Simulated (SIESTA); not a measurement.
A run of SIESTA 5.4.2 is set up as follows.

Contents of ThAs.fdf:

```
SystemName                      ThAs
SystemLabel                     ThAs
NumberOfSpecies                 2
NumberOfAtoms                   2
%block ChemicalSpeciesLabel
  1  90 Th
  2  33 As
%endblock ChemicalSpeciesLabel

LatticeConstant                 1.0 Ang
%block LatticeVectors
     0.0000000000     2.9860000000     2.9860000000
     2.9860000000     0.0000000000     2.9860000000
     2.9860000000     2.9860000000     0.0000000000
%endblock LatticeVectors
AtomicCoordinatesFormat         Fractional
%block AtomicCoordinatesAndAtomicSpecies
     0.0000000000     0.0000000000     0.0000000000  1  Th
     0.5000000000     0.5000000000     0.5000000000  2  As
%endblock AtomicCoordinatesAndAtomicSpecies

%block kgrid.MonkhorstPack
    6   0   0  0.0
    0   6   0  0.0
    0   0   6  0.0
%endblock kgrid.MonkhorstPack
XC.Functional                   GGA
XC.Authors                      PBEGcGxHEG
PAO.BasisSize                   DZP
PAO.EnergyShift                 0.003 Ry
Mesh.Cutoff                     1200 Ry
OccupationFunction              FD
ElectronicTemperature           0.05 eV
MaxSCFIterations                120
SCF.MustConverge                false
SCF.Mixer.Method                Pulay
SCF.Mixer.Weight                0.25
SCF.Mixer.History               8
SCF.DM.Tolerance                5.0e-05
SCF.H.Tolerance                 1.0e-03 eV
WriteForces                     true
Charge.Mulliken                 end
MD.TypeOfRun                    Broyden
MD.Steps                        40
MD.MaxForceTol                  0.01 eV/Ang
MD.MaxDispl                     0.1 Ang
WriteCoorStep                   true
AtomCoorFormatOut               Fractional
MD.VariableCell                 true
MD.MaxStressTol                 0.05 GPa
%block PAO.Basis
  Th 6 0.280
  n=6 0 2
    4.049 0.000
  n=7 0 2
    9.391 0.000
  n=6 1 2
    5.007 0.000
  n=7 1 1
    9.391
  n=5 2 2
    2.782 0.000
  n=6 2 2
    9.500 0.000
  As 4
  n=4 0 2
    5.501 0.000
  n=4 1 2
    7.312 0.000
  n=3 2 2
    2.896 0.000
  n=4 2 1
    7.312
%endblock PAO.Basis
```

Potentials or basis: PseudoDojo 0.4 standard with unnamed-code NC actinides (PBE files), DZP (energy shift 0.003 Ry; two zetas on semicore shells).

Command:

```bash
$ siesta ThAs.fdf > ThAs.out 2>&1
```

(1) What does it give for the band gap on the k mesh?

(2) What does it give for the space group after relaxing (to 0.05 Å)?

(3) Estimate the relaxed cell.

Answers

(1) none (metal or under the smearing width).

(2) Fm-3m (No. 225).

(3) a = 4.262 Å, b = 4.262 Å, c = 4.262 Å, α = 60.00°, β = 60.00°, γ = 60.00°.

Caveat: short orbitals over semicore shells can move pressures by several GPa; the valence orbitals were made in a potential fitted to the semicore shell under them, which widens gaps by tenths of an eV or more; the potentials were made for another functional, which shifts forces and pressure; spin-orbit coupling is left out, which moves the levels of the heavy elements; the basis of atomic orbitals isn't converged, which shifts pressures, moduli and gaps.

The PBEGcGxHEG cell relaxation behind this (2 atoms in its input) took 18 min of wall time on one thread of Arm Neoverse V1. The host was shared with other jobs.
